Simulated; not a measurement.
Crystal: SiTe2.

```xyz
3
Lattice="3.8005 0.0000 0.0000 -1.9002 3.2913 0.0000 0.0000 0.0000 7.0791" Properties=species:S:1:pos:R:3 pbc="T T T"
Te    1.9002    1.0971    1.6041
Te    0.0000    2.1942    5.4750
Si    0.0000    0.0000    0.0000
```

The cell comes from a database or a generator and needn't be the stable form of this composition.

- Program: an electronic-structure code
- Task: relaxation of cell and atoms
- Functional: PBEsol
- Dispersion: D4
- Potentials or basis: built-in PAW
- Cutoff: 420 eV (not typed: the program's choice for these potentials)
- k mesh: 8 × 8 × 4
- Occupations: fermi-dirac, width 0.05 eV
- Spin: no spin polarisation

At the start: volume 29.52 Å³/atom.

Q: How do energy, volume and symmetry change on relaxing?

A: It ends after 7 steps and the volume is 25.40 Å³/atom (-14.0 %); space group P-3m1 (No. 164, to 0.05 Å).

The path:
| step | energy change (eV) | largest force (eV/Å) | volume (Å³) |
| --- | --- | --- | --- |
| 1 | 0.0000 | 0.0890 | 88.55 |
| 2 | -0.0337 | 0.3378 | 78.27 |
| 3 | -0.1028 | 0.0491 | 79.12 |
| 4 | -0.1238 | 0.0645 | 75.92 |
| 5 | -0.1243 | 0.0209 | 76.23 |
| 6 | -0.1244 | 0.0004 | 76.19 |
| 7 | -0.1228 | 0.0003 | 76.19 |

Final structure:
```
Te Si
1.0
     3.70647    0.00000    0.00000
    -1.85324    3.20990    0.00000
     0.00000    0.00000    6.40410
Te Si
2 1
Direct
  0.66667 0.33333 0.25538
  0.33333 0.66667 0.74462
  0.00000 0.00000 0.00000
```

Caveat: the plane-wave basis is chosen anew once the cell has moved, so the energies of steps on either side of that aren't comparable; the PAW data sets come from PBE, with cores solved anew for the run's functional, which leaves a small shift of forces and pressure.

Time and hardware: the PBEsol+D4 cell relaxation behind this (3 atoms in its input) needed 26 s of wall time on 2 threads of Intel Xeon at 2.5 GHz (Skylake/Cascade Lake), with a peak memory of 0.43 GiB. Command: `dft run input.yaml --threads 2 --pin off --max-ram 5632MiB --backend cpu --events-out ev --progress --plain --runs-dir out`. The host was shared, so the time is rough. The program was a development build.
